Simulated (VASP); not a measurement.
The system is YN.

```
CELL_PARAMETERS angstrom
0.00000 2.64799 2.64799
2.64799 0.00000 2.64799
2.64799 2.64799 0.00000
ATOMIC_POSITIONS crystal
Y 0.00000 0.00000 0.00000
N 0.25000 0.25000 0.25000
```

The cell comes from a database or a generator and needn't be the stable form of this composition.

| Quantity | Value |
| --- | --- |
| Program | VASP 6.6.1 |
| Task | single point |
| Functional | PBE |
| Potentials or basis | VASP PAW PBE potentials, release 64 (Y_sv, N) |
| Cutoff | 520 eV |
| k mesh | 9 × 9 × 9 |
| Occupations | fermi-dirac, width 0.05 eV |
| Spin | no spin polarisation |

On this cell: pressure -1.2 GPa; largest force zero by symmetry; band gap on the k mesh 2.08 eV, indirect (least direct gap 2.32 eV).

The same run follows on a disturbed copy (atoms moved at random, drawn with an rms of 0.05 Å):

```
Y N
1.0
     0.00000    2.64799    2.64799
     2.64799    0.00000    2.64799
     2.64799    2.64799    0.00000
Y N
1 1
Direct
  0.00642 0.00506 0.99128
  0.24980 0.25793 0.24602
```

Question: What changes?

Answer: The energy moves by +1.0 meV/atom; pressure -1.2 GPa; largest force 0.176 eV/Å; band gap on the k mesh 2.08 eV, indirect (least direct gap 2.31 eV).

Forces on the atoms (eV/Å):
```
Y    0.156 -0.034 -0.075
N   -0.156  0.034  0.075
```

Stress tensor (GPa, compression positive):
```
-1.21  0.24  0.11
 0.24 -1.19 -0.50
 0.11 -0.50 -1.19
```

Caveats: an odd mesh through Γ misses points on the zone boundary, where band edges often lie.

Of two timed runs behind this (PBE single point; inputs of 2 atoms), the shorter took 16 s of wall time and the longer 2.1 min, on one MPI rank of Intel Xeon Platinum 8488C (Sapphire Rapids). Launch command: `mpirun -np 1 vasp_std > vasp.out`. The hosts were shared, so the times are rough.
